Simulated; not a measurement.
# ZnSiP2: the effect of functional

ZnSiP2:

```
Zn P Si
1.0
    -2.68670    2.68670    5.23003
     2.68670   -2.68670    5.23003
     2.68670    2.68670   -5.23003
Zn P Si
2 4 2
Direct
  0.75000 0.25000 0.50000
  0.00000 0.00000 0.00000
  0.14230 0.62500 0.01730
  0.60770 0.12500 0.98270
  0.87500 0.85770 0.48270
  0.37500 0.39230 0.51730
  0.25000 0.75000 0.50000
  0.50000 0.50000 0.00000
```

The cell is a database's computed one.

Alike in all runs:

- Program: an electronic-structure code
- Task: band structure
- Potentials or basis: all-electron LAPW, scalar-relativistic
- Basis error allowed: 0.002 eV/atom
- k mesh: 7 × 7 × 7
- Occupations: fermi-dirac, width 0.05 eV
- Spin: no spin polarisation

```csv
functional,cutoff,gap on the mesh (eV),pressure (GPa),largest force (eV/Å)
PBEsol,256 eV (chosen from the basis error),1.19,-0.7,0.16
LDA,256 eV (chosen from the basis error),1.19,-2.8,0.22
PBE,255 eV (chosen from the basis error),?,?,?
```

Task: What does the run with functional PBE give?

Result: gap on the mesh 1.31 eV; pressure 2.2 GPa; largest force 0.06 eV/Å.

Wall-clock times with 8 atoms in the input: PBEsol band structure, 83 s; LDA band structure, 84 s; PBE band structure, 89 s. They ran on 4 threads of Arm Neoverse V1. Each time covers all that its run computed. The hosts were shared with other jobs. The program was a development build.
